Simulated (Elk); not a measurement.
# LiHg: convergence with the k mesh

Aim: hold LiHg and all else fixed and vary the k mesh, to see how far energy and properties move.

Method: DFT, PBE, all-electron APW+lo, Dirac cores, scalar-relativistic bands, in Elk 11.2.3 with local patches.

## Step 1: Starting point

Symmetry: Pm-3m, No. 221, cubic system. The conventional cell has a = 3.287 Å, b = 3.287 Å, c = 3.287 Å, α = 90.00°, β = 90.00°, γ = 90.00°. Li (site symmetry m-3m) has 8 Hg at 2.85 Å as nearest neighbours. Hg (site symmetry m-3m) has 8 Li at 2.85 Å as nearest neighbours.

Coordinates:

```cif
data_structure
_symmetry_space_group_name_H-M 'P 1'
_symmetry_Int_Tables_number 1
_cell_length_a 3.2870
_cell_length_b 3.2870
_cell_length_c 3.2870
_cell_angle_alpha 90.000
_cell_angle_beta 90.000
_cell_angle_gamma 90.000
_cell_volume 35.51
loop_
_atom_site_label
_atom_site_type_symbol
_atom_site_fract_x
_atom_site_fract_y
_atom_site_fract_z
_atom_site_occupancy
Li1 Li 0.00000 0.00000 0.00000 1
Hg1 Hg 0.50000 0.50000 0.50000 1
```

The geometry is a database entry used as it stands. It may stem from high pressure or temperature, or be incomplete, so it serves as a test cell.

Atoms are numbered in the order of the input: Li1, Hg2.

## Step 2: With k mesh [2, 2, 2]

Input file elk.in:

```
tasks
  0
  110
  115

xctype
  20

rgkmax
  8.0

gmaxvr
  16.0

lmaxapw
  10

lmaxo
  8

lmaxi
  3

nrmtscf
  2.0

nempty
  8

epspot
  1e-06

epsengy
  1e-05

maxscl
  120

hmaxvr
  6.0

swidth
  0.003

tforce
  .true.

sppath
  './'

avec
  6.21152977164 0.00000000000 0.00000000000
  0.00000000000 6.21152977164 0.00000000000
  0.00000000000 0.00000000000 6.21152977164

atoms
  2
  'Li.in'
  1
  0.000000000000 0.000000000000 0.000000000000   0.000 0.000 0.000
  'Hg.in'
  1
  0.500000000000 0.500000000000 0.500000000000   0.000 0.000 0.000

ngridk
  2 2 2
```

## Step 3: With k mesh [5, 5, 5]

elk.in: that of step 2 with these lines changed.

```diff
@@ -65,2 +65,2 @@
 ngridk
-  2 2 2
+  5 5 5
```

## Step 4: With k mesh [8, 8, 8]

elk.in: that of step 3 with these lines changed.

```diff
@@ -65,2 +65,2 @@
 ngridk
-  5 5 5
+  8 8 8
```

## Step 5: With k mesh [14, 14, 14]

elk.in: that of step 4 with these lines changed.

```diff
@@ -65,2 +65,2 @@
 ngridk
-  8 8 8
+  14 14 14
```

(Steps that only read results are left out.)

Before running it: what results should come out? Wanted: energy error of the loosest run.

**Answer**, as computed:

| quantity | value |
| --- | --- |
| energy error of the loosest run (Elk) | 454.2 meV/atom |
| within 1 meV/atom from | no run before the tightest |

In words: The loosest usable run is off by 454.2 meV/atom from the tightest; even the run before the tightest is more than 1 meV/atom away, so the sweep hasn't shown convergence. Without a gap the Fermi surface must be resolved, so the energy converges slowly and unevenly with the mesh. The tightest run took 84 s against 13 s for the loosest. Spin-orbit coupling is left out, though the cell holds Hg; in elements this heavy it can shift bands and gaps by tenths of an eV.
